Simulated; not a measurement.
## Stress against strain in BaSn$_{2}$

```xyz
3
Lattice="4.6520 0.0000 0.0000 -2.3260 4.0288 0.0000 0.0000 0.0000 5.5460" Properties=species:S:1:pos:R:3 pbc="T T T"
Ba    0.0000    0.0000    2.7730
Sn    2.3260    1.3429    4.9744
Sn    0.0000    2.6858    0.5716
```

Atoms are numbered in the order listed.

The cell is a measured one (Crystallography Open Database entry 8102994); the temperature and pressure of the measurement aren't taken into account, and nothing was relaxed.

No spin–orbit coupling, which matters for the heavy atoms here.

The calculation used DFT, LDA, all-electron LAPW, scalar-relativistic.

The runs use a Γ-centred 8×8×6 k mesh, Fermi–Dirac smearing of 0.08 eV, basis error target 0.5 meV/atom, no spin polarisation.

The strain is applied along the Cartesian axes of the cell as listed (the other components stay zero). Fractional coordinates are held (clamped ions).

σ is the change of stress from the unstrained cell, whose pressure is -1.45 GPa (positive in compression); in σ tension is positive, so slopes are stress–strain coefficients at that pressure. In a metal the k mesh adds noise.

Only quantities that a quadratic follows smoothly over the whole series are listed; rougher ones are left out.

```tsv
εxx = εyy	σzz (GPa)	σxx (GPa)
-0.0200	-0.99	-2.14
0.0000	0.00	0.00
0.0100	0.41	0.90
0.0200	0.77	1.70
```

Question: Fit the series and read off the stiffness at zero strain.

Answer: Least-squares fits y = p0 + p1 x + p2 x² to the rows give σzz (GPa): p1 = 44, p2 = -270; σxx (GPa): p1 = 96, p2 = -550. So C13 + C23 = 44 GPa and C11 + C12 = 96 GPa, for these axes.

Question: One run, at εxx = εyy = -0.0100, is withheld. Predict its row.

Answer: The fits give -0.47, -1.02; the run gave -0.46, -1.01.

Timing: 5 timed runs behind this (inputs of 3 atoms) needed 57 s to 1.9 min of wall time each (median 64 s), on one thread of Arm Neoverse V1 or Arm Neoverse V2. Launch command: `dft run input.yaml --threads 1 --pin off --max-ram 4096MiB --backend cpu --events-out ev --progress --plain --runs-dir out`. The hosts were shared, so the times are rough. The program was a development build.
